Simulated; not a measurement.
## Ti (Fm-3m), ideal shear of a crystal plane

Level of theory: DFT PBEsol, scalar-relativistic, plane waves, PAW. Cutoff 420 eV, Γ-centred 19×19×4 k-points, Gaussian smearing of 0.15 eV. No spin polarisation. Energies are free energies at this smearing, counted from the undisturbed cell; pressure is positive in compression.

The undisturbed cell (as given, not relaxed at this level; it stands at -0.3 GPa; this fcc form isn't the usual structure):

```
CELL_PARAMETERS angstrom
2.03000 -2.03000 0.00000
2.03000 0.00000 -2.03000
8.12000 8.12000 8.12000
ATOMIC_POSITIONS crystal
Ti 0.66667 0.66667 0.08332
Ti 0.00000 0.00000 0.91665
Ti 0.33333 0.33333 0.24998
Ti 0.66667 0.66667 0.58332
Ti 0.00000 0.00000 0.41665
Ti 0.33333 0.33333 0.74998
```

The cut lies on the cell's a–b face, a (1 1 1) plane (indices in the standard cell, whose axes needn't be the Cartesian ones shown) of area 7.14 Å², between layers 2.34 Å apart. Vector c is tilted by f times 1·a + 0·b (length 2.871 Å) with the atoms' Cartesian places fixed: one unrelaxed fault a cell. The traction is dγ/du, the slope of γ against the slip u in Å. Some rows repeat others by symmetry and weren't run.

```
     f  γ (mJ/m²) traction (GPa)
0.0000          0             0.0
0.1000         39             2.5
0.2000        120             2.6
0.3000        171             1.0
0.4000        188             0.3
0.5000        191             0.0
0.6000        188            -0.3
0.7000        171            -1.0
0.8000        120            -2.6
0.9000         39            -2.5
```

Problem. Read off the first barrier and the stress needed to climb it, and compare with Frenkel's sinusoid.

Solution. The first sampled maximum lies at f = 0.500, a slip of 1.44 Å, with γ ≈ 191 mJ/m², which stands in for the unstable fault energy γ_us, and the steepest sampled slope before it is 2.6 GPa. A sinusoid γ = γ_us sin²(πu/λ) with its maximum there has λ = 2.87 Å and a largest slope πγ_us/λ = 2.1 GPa (1 mJ/m² per Å = 0.01 GPa). The stand-in is too high: the stress and forces give a traction of 7.3 GPa across the line at this point, so it is no saddle, and slip that bends off the line crosses lower.

Problem. Is there a metastable fault on this line?

Solution. Apart from points where γ returns to about zero, no local minimum shows among the samples, so at this sampling the line offers no fault for a dislocation to split on; a fault can still lie off the line.

The cut is rigid; relaxing the faces lowers these energies and usually the stresses.

In a metal these slopes depend on the k mesh and the smearing.